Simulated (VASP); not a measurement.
YSb:

```
Y Sb
1.0
     0.00000    3.09500    3.09500
     3.09500    0.00000    3.09500
     3.09500    3.09500    0.00000
Y Sb
1 1
Cartesian
  3.0950 3.0950 3.0950
  0.0000 0.0000 0.0000
```

| Item | Value |
| --- | --- |
| Program | VASP 6.6.1 |
| Task | relaxation of cell and atoms |
| Functional | PBEsol |
| Potentials or basis | VASP PAW PBE potentials, release 64 (Y_sv, Sb) |
| Cutoff | 600 eV |
| k mesh | 10 × 10 × 10 |
| Occupations | methfessel-paxton, width 0.1 eV |
| Spin | no spin polarisation |

At the start: pressure -2.1 GPa; volume 29.65 Å³/atom.

Task: Where does the relaxation end?

Result: Over 3 steps the energy falls by 6.9 meV/atom and the volume is 28.63 Å³/atom (-3.4 %); space group Fm-3m (No. 225, to 0.05 Å).

Step by step:
```
step  energy change (eV)  largest force (eV/Å)  pressure (GPa)  volume (Å³)
   1              0.0000                0.0000           -2.11        59.29
   2             -0.0081                0.0000            1.50        56.01
   3             -0.0139                0.0000            0.01        57.26
```

Final structure:
```yaml
crystal:
  lattice:
    - [0.00000, 3.05914, 3.05914]
    - [3.05914, 0.00000, 3.05914]
    - [3.05914, 3.05914, 0.00000]
  atoms:
    - { symbol: Y, position: [0.50000, 0.50000, 0.50000] }
    - { symbol: Sb, position: [0.00000, 0.00000, 0.00000] }
```

Caveat: the PAW data sets were made with another functional, which shifts forces and pressure a little.

Timing: the PBEsol cell relaxation behind this (2 atoms in its input) took 43 s (wall time) on 4 MPI ranks of Intel Xeon Platinum 8488C (Sapphire Rapids). Command: `mpirun -np 4 vasp_std > vasp.out`. The host was shared with other jobs.
